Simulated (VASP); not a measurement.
The system is SrSi.

```
Sr Si
1.0
     2.41500   -5.66500    0.00000
     2.41500    5.66500    0.00000
     0.00000    0.00000    4.04000
Sr Si
2 2
Cartesian
  2.4150 -1.5862 1.0100
  2.4150 1.5862 3.0300
  2.4150 -4.9172 1.0100
  2.4150 4.9172 3.0300
```

```yaml
Program: VASP 6.6.1
Task: relaxation of cell and atoms
Functional: PBE
Dispersion: D3(BJ)
Potentials_or_basis: VASP PAW PBE potentials, release 64 (Sr_sv, Si)
Cutoff: 600 eV
k_mesh: 8 × 8 × 10
Occupations: methfessel-paxton, width 0.1 eV
Spin: no spin polarisation
```

At the start: pressure -1.6 GPa; volume 27.64 Å³/atom.

Question: How do energy, volume and symmetry change on relaxing?

Answer: Over 10 steps the energy falls by 6.0 meV/atom and the volume is 26.70 Å³/atom (-3.4 %); space group Cmcm (No. 63, to 0.05 Å).

Step by step:
| step | energy change (eV) | largest force (eV/Å) | pressure (GPa) | volume (Å³) |
| --- | --- | --- | --- | --- |
| 1 | 0.0000 | 0.2422 | -1.65 | 110.54 |
| 2 | -0.0226 | 0.0451 | 0.36 | 106.05 |
| 3 | -0.0232 | 0.0713 | 0.06 | 106.67 |
| 4 | -0.0232 | 0.0750 | 0.03 | 106.75 |
| 5 | -0.0237 | 0.0369 | -0.01 | 106.83 |
| 6 | -0.0239 | 0.0170 | -0.04 | 106.93 |
| 7 | -0.0239 | 0.0183 | -0.05 | 106.91 |
| 8 | -0.0240 | 0.0131 | 0.01 | 106.79 |
| 9 | -0.0241 | 0.0101 | 0.04 | 106.73 |
| 10 | -0.0241 | 0.0019 | 0.00 | 106.82 |

Final structure:
```yaml
crystal:
  lattice:
    - [2.38229, -5.60584, 0.00000]
    - [2.38229, 5.60584, 0.00000]
    - [0.00000, 0.00000, 3.99930]
  atoms:
    - { symbol: Sr, position: [0.64037, 0.35963, 0.25000] }
    - { symbol: Sr, position: [0.35963, 0.64037, 0.75000] }
    - { symbol: Si, position: [0.93558, 0.06442, 0.25000] }
    - { symbol: Si, position: [0.06442, 0.93558, 0.75000] }
```

Caveat: pairwise dispersion overbinds metals, which lowers pressure and volume.

Time and hardware: the PBE+D3(BJ) cell relaxation behind this (4 atoms in its input) took 9.4 min (wall time) on 2 MPI ranks of Intel Xeon Platinum 8488C (Sapphire Rapids). Launch command: `mpirun -np 2 vasp_std > vasp.out`. The host was shared with other jobs, which can slow a run.
